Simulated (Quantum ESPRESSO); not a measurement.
NbTe2, 3 atoms in the cell. The structure is trigonal, space group P-3m1 (No. 164). The conventional cell has a = 3.720 Å, b = 3.720 Å, c = 7.148 Å, α = 90.00°, β = 90.00°, γ = 120.00°. Around Te (site symmetry 3m) lie 3 Nb at 2.81 Å. Around Nb (site symmetry -3m) lie 6 Te at 2.81 Å. Measurements of this composition are mostly on another form, of space group No. 12.

* Program: Quantum ESPRESSO 7.5
* Task: relaxation of cell and atoms
* Functional: PBEsol
* Dispersion: D3(BJ)
* Potentials or basis: GBRV 1.5 PBEsol
* Cutoff: 612 eV
* Density cutoff: 4898 eV
* k mesh: 8 × 8 × 4
* Occupations: fermi-dirac, width 0.05 eV
* Spin: no spin polarisation
* ASE optimiser: LBFGS
* Mixing beta: 0.5
* Most SCF iterations: 120
* SCF threshold: 6e-10 Ry

Potentials or basis: GBRV 1.5 PBEsol.

The run is started by

```sh
$ OMP_NUM_THREADS=1 python run.py
```

Hardware: 2 MPI ranks on Arm Neoverse V2, with other jobs on the host.

Question: Estimate the wall time of this run.

Answer: Wall time 3.5 min on 2 MPI ranks on Arm Neoverse V2, on a shared host, peak memory 0.38 GiB a rank. Counts: scf iterations 11, k pools 2, bands 19, ion steps 11, k points 35, g dense 55951.
